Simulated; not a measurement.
## InGaN2 (P3m1), one atom moved over a plane

Computed with an electronic-structure code, DFT r2SCAN, scalar-relativistic, plane waves, PAW. Cutoff 500 eV, Γ-centred 12×12×6 k-points, Gaussian smearing of 0.05 eV. No spin polarisation. Energies are free energies at this smearing, counted from the undisturbed cell; pressure is positive in compression.

The undisturbed cell (relaxed at this level; it needn't be the usual structure):

```
In Ga N
1.0
     3.35937    0.00000    0.00000
    -1.67969    2.90930    0.00000
     0.00000    0.00000    5.50489
In Ga N
1 1 2
Direct
  0.00000 0.00000 0.99764
  0.66667 0.33333 0.49549
  0.66667 0.33333 0.14619
  0.00000 0.00000 0.60229
```

Atom 3 (N) is moved by p along (1.000, 0.000, 0.000) and q along (0.000, 0.000, 1.000) (Å), all else fixed. Points are written (p, q).

Energy above the undisturbed cell in eV/cell (a dash: not computed):

```csv
p \ q,-0.200,-0.100,0.000,0.100,0.200
-0.200,0.71,0.43,0.28,0.32,0.63
-0.100,0.40,–,0.07,–,0.53
0.000,0.30,–,0.00,–,0.50
0.100,0.40,–,0.07,–,0.53
0.200,0.71,0.43,0.28,0.32,0.63
```

Pressure in GPa:

```csv
p \ q,-0.200,-0.100,0.000,0.100,0.200
-0.200,5.6,3.3,1.8,1.6,3.3
-0.100,3.5,–,0.4,–,2.7
0.000,2.8,–,0.0,–,2.5
0.100,3.5,–,0.4,–,2.7
0.200,5.6,3.3,1.8,1.6,3.3
```

Gap on the k-mesh in eV:

```
 p \ q  -0.200  -0.100  0.000  0.100  0.200
-0.200    0.57    0.61   0.62   0.59   0.53
-0.100    0.62       –   0.64      –   0.56
 0.000    0.68       –   0.67      –   0.57
 0.100    0.62       –   0.64      –   0.56
 0.200    0.57    0.61   0.62   0.59   0.53
```

Cost: 11 of the runs behind this (r2SCAN single point; inputs of 4 atoms) took 13 to 72 s of wall time each (median 55 s), on 1 to 2 threads of AMD EPYC 7R43 (Zen 3) or Arm Neoverse V2. Launch command of the longest: `dft run input.yaml --threads 2 --pin off --max-ram 5120MiB --backend cpu --events-out ev --progress --plain --runs-dir out`. The hosts were shared, so the times are rough. The program was a development build.
